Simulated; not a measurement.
**Run, V₂Ga₅**

input.yaml

```yaml
crystal:
  lattice:
    - [8.913339, 0.0, 0.0]
    - [0.0, 8.913339, 0.0]
    - [0.0, 0.0, 2.676586]
  atoms:
    - { symbol: V, position: [0.3197, 0.8197, 0.5] }
    - { symbol: V, position: [0.1803, 0.3197, 0.5] }
    - { symbol: V, position: [0.6803, 0.1803, 0.5] }
    - { symbol: V, position: [0.8197, 0.6803, 0.5] }
    - { symbol: Ga, position: [0.29368, 0.5603, 0.0] }
    - { symbol: Ga, position: [0.4397, 0.29368, 0.0] }
    - { symbol: Ga, position: [0.70632, 0.4397, 0.0] }
    - { symbol: Ga, position: [0.5603, 0.70632, 0.0] }
    - { symbol: Ga, position: [0.79368, 0.9397, 0.0] }
    - { symbol: Ga, position: [0.9397, 0.20632, 0.0] }
    - { symbol: Ga, position: [0.20632, 0.0603, 0.0] }
    - { symbol: Ga, position: [0.0603, 0.79368, 0.0] }
    - { symbol: Ga, position: [0.5, 0.0, 0.0] }
    - { symbol: Ga, position: [0.0, 0.5, 0.0] }
  symmetry: { tolerance: 0.0003 }
kpoints:
  mp_grid: { grid: [4, 4, 12], shift: [0, 0, 0] }
  band_path:
    path:
      - [0.0, 0.0, 0.0]
      - [0.0, 0.5, 0.0]
      - [0.5, 0.5, 0.0]
      - [0.0, 0.0, 0.0]
      - [0.0, 0.0, 0.5]
      - [0.0, 0.5, 0.5]
      - [0.5, 0.5, 0.5]
      - [0.0, 0.0, 0.5]
      - [0.0, 0.5, 0.0]
      - [0.0, 0.5, 0.5]
      - [0.5, 0.5, 0.0]
    npoints: 6
magnetization:
  spin_polarized: false
scf:
  occupations: { method: fermi_dirac }
  lower_state_search: "off"
  max_iter: 200
hamiltonian:
  pseudopotentials: { kind: paw }
  xc: pbe
basis:
  ecutwfc: 420
  fft_grid_basis: typed
output:
  forces: true
  stress: true
  eigenvalues: true
  bader: true
  populations: true
  elf: true
  write_potential: true
  volumetric_format: npy
  dos:
    e_range: [-12, 8]
    de: 0.05
    projected: { site_lists: { Ga: [Ga], V: [V] } }
checkpoint:
  read: saved_state
```

The saved state is an earlier solution for the same cell, perhaps on another mesh. 

Output (shortened):

```
SCF iter   1: F=—  Δρ=1.44e-3  dr2=1.77e-3
SCF iter   2: F=—  Δρ=8.04e-4  dr2=6.61e-4
SCF iter   3: F=—  Δρ=1.27e-4  dr2=4.64e-5
SCF iter   4: F=—  Δρ=6.76e-5  dr2=9.43e-6
SCF iter   5: F=—  Δρ=2.38e-5  dr2=1.36e-6
SCF iter   6: F=—  Δρ=6.11e-6  dr2=1.25e-7
SCF iter   7: F=-49483.0884 eV  Δρ=1.57e-6  dr2=9.92e-9
Free energy (F): -49483.0884 eV
Harris-Foulkes:  -49483.0884 eV  (|F-HF|=4.07e-9)
Internal energy: -49482.8479 eV  (E = F + TS)
E sigma→0 (E₀):  -49482.9682 eV
Entropy (-TS):   -0.2405 eV (-17.177 meV/atom)
Fermi energy:    13.2865 eV
--- Stress (GPa, compression-positive) ---
        2.4883       0.0000       0.0000
        0.0000       2.4883       0.0000
        0.0000       0.0000       1.5526
  P = ⅓ Tr σ = 2.1764 GPa (21.764 kbar)
--- Löwdin populations: 14 sites ---
  site symbol       q [e]
     0      V     12.3619
     1      V     12.3619
     2      V     12.3619
     3      V     12.3619
     4     Ga     13.2176
     5     Ga     13.2176
     6     Ga     13.2176
     7     Ga     13.2176
     8     Ga     13.2176
     9     Ga     13.2176
    10     Ga     13.2176
    11     Ga     13.2176
    12     Ga     13.2160
    13     Ga     13.2160
  spilling = 0.0021 (of n_electrons = 182.0000)
--- Bader charges: 14 sites ---
  site symbol  charge [e]  shift [e]
     0      V      0.6782     0.0061
     1      V      0.6782     0.0061
     2      V      0.6782     0.0061
     3      V      0.6782     0.0061
     4     Ga     -0.2651     0.0024
     5     Ga     -0.2651     0.0024
     6     Ga     -0.2652     0.0024
     7     Ga     -0.2652     0.0024
     8     Ga     -0.2651     0.0024
     9     Ga     -0.2652     0.0024
    10     Ga     -0.2652     0.0024
    11     Ga     -0.2652     0.0024
    12     Ga     -0.2958     0.0028
    13     Ga     -0.2958     0.0028
```

Origin: a database entry at a rescaled volume. Caveats: no spin polarisation, so a magnetic state may lie lower.

Cost: the run behind this (14 atoms in its input) took 2.5 min (wall time) on one thread (processor not recorded). The program was a development build.
